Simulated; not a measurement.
Write the native input for the program that does the following.

```
Task                : atomic charges
Functional          : r2SCAN0
Dispersion          : D3(BJ)
Potentials or basis : built-in PAW large core
Cutoff              : 500 eV (not typed: the program's choice for these potentials)
k mesh              : 4 × 4 × 4
Occupations         : fixed
Spin                : no spin polarisation
```

Crystal: CsI.

```
Cs I
1.0
     0.00000    3.90508    3.90508
     3.90508    0.00000    3.90508
     3.90508    3.90508    0.00000
Cs I
1 1
Cartesian
  0.0000 0.0000 0.0000
  3.9051 3.9051 3.9051
```

The cell comes from a database or a generator and needn't be the stable form of this composition.

The input as run:

input.yaml

```yaml
crystal:
  lattice: { a: 7.8101625, b: 7.8101625, c: 7.8101625, alpha: 90.0, beta: 90.0, gamma: 90.0 }
  space_group: 225
  reduce_to_primitive: true
  atoms:
    - { symbol: Cs, wyckoff: "4a", position: [0.0, 0.0, 0.0] }
    - { symbol: I, wyckoff: "4b", position: [0.5, 0.0, 0.0] }
hamiltonian:
  xc: r2scan0
  pseudopotentials: { kind: paw, core: large }
  dispersion: d3bj
kpoints:
  mp_grid: { grid: [4, 4, 4] }
scf:
  occupations: { method: fixed }
output:
  forces: true
  stress: true
  eigenvalues: true
  bader: true
  populations: true
```

Potentials or basis: built-in PAW large core.

Command:

```bash
$ dft run input.yaml --threads 1 --pin off --max-ram 2560MiB --backend cpu --events-out ev --progress --plain --runs-dir out
```

It gave:

```
Pressure               : -0.5 GPa
Band gap on the k mesh : 5.82 eV, direct
Bader charges          : Cs +0.84; I -0.84 e
```

Caveat: spin-orbit coupling is left out, which moves the levels of the heavy elements; this set keeps more shells in the core, which shifts pressures and gaps; the PAW data sets come from PBE, with cores solved anew for the run's functional, which leaves a small shift of forces and pressure; the dispersion damping was fitted for another functional or another form of the correction; the thresholds are loose for stress.

Wall time 52 s on 1 thread of Arm Neoverse V2 (shared host), peak memory 2 GiB.
